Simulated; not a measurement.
## KAuCl4: which input changes reach the field gradients?

Cell: a structure deposited in the COD, taken as it stands.

```cif
data_KAuCl4
_symmetry_space_group_name_H-M 'P2_1/c'
_symmetry_Int_Tables_number 14
_cell_length_a 8.6190
_cell_length_b 6.3500
_cell_length_c 12.1690
_cell_angle_alpha 90.000
_cell_angle_beta 95.720
_cell_angle_gamma 90.000
loop_
_atom_site_label
_atom_site_type_symbol
_atom_site_symmetry_multiplicity
_atom_site_Wyckoff_symbol
_atom_site_fract_x
_atom_site_fract_y
_atom_site_fract_z
K K 4 e 0.7869 0.4533 0.3173
Au5 Au 2 c 0.0000 0.5000 0.0000
Au7 Au 2 d 0.5000 0.5000 0.0000
Cl9 Cl 4 e 0.8716 0.7950 0.0487
Cl13 Cl 4 e 0.6679 0.2438 0.0691
Cl17 Cl 4 e 0.5066 0.6539 0.1699
Cl21 Cl 4 e 0.0970 0.4530 0.1802
```

One atom of each set is listed.

Reference run. Method: Kohn–Sham DFT, PBE, plane waves and PAW, scalar-relativistic, 420 eV cutoff, Γ-centred 4×5×3 k-points, Fermi–Dirac smearing 0.02 eV.

It gives V_zz (10²¹ V/m²) Cl17 29.1 (η 0.07), Au5 -4.89 (η 0.26), K -0.75 (η 0.42), among others. Each of these runs changes the input as listed (caps on SCF iterations aside):

A. scf.algorithm: not typed → density_mixing; basis.ecutwfc: not typed → 22.0 Ry
B. hamiltonian.hubbard: not typed → {sites: [{species: Au, l: d, u_eff: 2.0}], double_counting: fll}

**Question.** How does each run end, and how far do the gradients move?

**Answer.** 

```
run  Cl17 V_zz (η)  Au5 V_zz (η)    K V_zz (η)  largest change of a gradient tensor, all atoms                                         note
  A    29.1 (0.07)  -5.00 (0.24)  -0.75 (0.42)                                            0.16  converged; cutoff below the recommended one
  B    29.4 (0.07)  -3.09 (0.39)  -0.75 (0.43)                                            1.84                                    converged
```

Run B moves them most, on Au5 (V_zz from -4.89 to -3.09); against its own size the tensor moves most on Au7 among sites above 0.3 (by 1.74, V_zz from -2.61 to -0.99).

In run A the shift comes from basis.ecutwfc: the other keys steer the path to self-consistency or leave the density as it is.

On the reference run: The largest force is 0.5 eV/Å, so the atoms aren't at the calculated equilibrium and relaxing them would move these values. Spin–orbit coupling is left out, which by the program's warning shifts gradients at and beside heavy atoms such as Au by some per cent, and by up to a factor of two.

Cost: 3 timed runs behind this (inputs of 24 atoms) took 1.7 to 3.8 min of wall time each, on one thread of Arm Neoverse V2. Launch command: `dft run input.yaml --threads 1 --pin off --max-ram 3072MiB --backend cpu --events-out ev --progress --plain --runs-dir out`. The hosts were shared, and the program was a development build.
